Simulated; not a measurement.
Runs of the program on LaS. The structure is cubic, space group Fm-3m (No. 225). Conventional cell: a = 5.854 Å, b = 5.854 Å, c = 5.854 Å, α = 90.00°, β = 90.00°, γ = 90.00°. La (site symmetry m-3m) has 6 S at 2.93 Å as nearest neighbours. Around S (site symmetry m-3m) lie 6 La at 2.93 Å.

| task | level | spin | U | cell | k mesh | smearing | hubbard projectors | double counting | gap on the mesh (eV) | pressure (GPa) | relaxed volume (Å³/atom) |
| --- | --- | --- | --- | --- | --- | --- | --- | --- | --- | --- | --- |
| relaxation of cell and atoms | LDA+U | off | La f U = 4.0 eV | relaxed | 8 × 8 × 8 | fermi-dirac 0.05 eV | ortho-atomic (the default) | fll (the default) | - | 0.0 | (b) |
| relaxation of cell and atoms | LDA | SOC, no magnetisation | - | relaxed | 6 × 6 × 6 | fermi-dirac 0.02 eV | - | - | - | 0.0 | 23.95 |
| single point | LDA+U | off | La f U = 6.0 eV | as given | 8 × 8 × 8 | tetrahedron | ortho-atomic (the default) | fll (the default) | none | -2.3 | - |
| single point | PBEsol | off | - | as given | 8 × 8 × 8 | gaussian 0.1 eV | - | - | none | -2.1 | - |
| single point | PBE | off | - | as given | 8 × 8 × 8 | gaussian 0.05 eV | - | - | none | (a) | - |

Alike in all rows: potentials or basis built-in PAW; cutoff (eV) 420.

**Question.** Estimate the missing entries.

**Answer.** (a) 1.2; (b) 24.29.

Caveats: the PAW data sets come from PBE, with cores solved anew for the run's functional, which leaves a small shift of forces and pressure (some runs); the magnetic or orbital state may not be the lowest (some runs); the plane-wave basis is chosen anew once the cell has moved, so the energies of steps on either side of that aren't comparable (some runs); U without spin polarisation on a metal has little footing (some runs); with tetrahedron occupations forces and stress needn't match the slope of the energy (some runs).

A k mesh can miss the band edges, and rows without SOC leave out spin-orbit coupling on La.

A gap of «none» marks a metal or a gap under the smearing width.

Wall time of the runs with 2 atoms in the input: PBE single point, 0.46 s; PBEsol single point, 0.5 s; LDA+U single point, 1 s; LDA+U cell relaxation, 2.8 s; LDA cell relaxation with spin-orbit coupling, 5.8 s. They ran on 2 threads of Intel Xeon 6975P-C (Granite Rapids). Launch command: `dft run input.yaml --threads 2 --pin off --max-ram 5632MiB --backend cpu --events-out ev --progress --plain --runs-dir out`. Each time covers all that its run computed. The hosts were shared with other jobs. The program was a development build.
